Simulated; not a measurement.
LiHPd:

```xyz
3
Lattice="2.7795 0.0000 0.0000 0.0000 2.7795 0.0000 0.0000 0.0000 3.9043" Properties=species:S:1:pos:R:3 pbc="T T T"
Pd    0.0000    0.0000    0.0000
Li    1.3897    1.3897    1.9522
H     1.3897    1.3897    0.0000
```

The cell comes from a database or a generator and needn't be the stable form of this composition.

Base run:

| Item | Value |
| --- | --- |
| Program | unnamed code |
| Functional | PBEsol |
| Potentials or basis | built-in PAW |
| Cutoff | 420 eV (not typed: the program's choice for these potentials) |
| k mesh | 10 × 10 × 7 |
| Occupations | gaussian, width 0.1 eV |
| Spin | no spin polarisation |

Its results: band gap on the k mesh none (metal or under the smearing width); pressure -1.9 GPa.

Task: The run is repeated on the same cell with these changes: functional from PBEsol to LDA; occupations from gaussian, width 0.1 eV to gaussian, width 0.02 eV. What comes out?

Result: Band gap on the k mesh none (metal or under the smearing width); pressure -5.3 GPa.

Caveats: the PAW data sets come from PBE, with cores solved anew for the run's functional, which leaves a small shift of forces and pressure.

Wall-clock times with 3 atoms in the input: LDA single point, 1.2 s; PBEsol single point, 1.3 s. They ran on 2 threads of Arm Neoverse V1. The times give a sense of scale, and aren't a controlled comparison. The hosts were shared, and the program was a development build.
